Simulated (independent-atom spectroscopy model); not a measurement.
Cs₂HgO₂: microprobe k-ratios

Material: Cs₂HgO₂, density 6.029 g/cm³ (from a cell in the Crystallography Open Database). k-ratios are calculated against notional pure-element standards by Monte Carlo with 8000 tracks; absorption is included, secondary fluorescence is not, and H to Be give no line. Absorption of lines under 1 keV comes from tables that are poor there, so their k-ratios are uncertain by tens of per cent; lines near an edge of the matrix are ill-defined too.

Beam 10 keV at normal incidence, take-off angle 40°.

```
 line  mass share (%)  k-ratio  k / mass fraction  escaping fraction  mean depth (nm)
Cs Lα            53.3    0.518               0.97               0.94              120
Hg Mα            40.2    0.347               0.86               0.83              150
 O Kα             6.4   0.0302               0.47               0.25              170
```

Run: 0.52 s of CPU time on 1 thread of Intel(R) Xeon(R) Processor @ 2.60GHz (shared host), peak memory 0.87 GiB. The time includes the standards where they had not yet been cached.
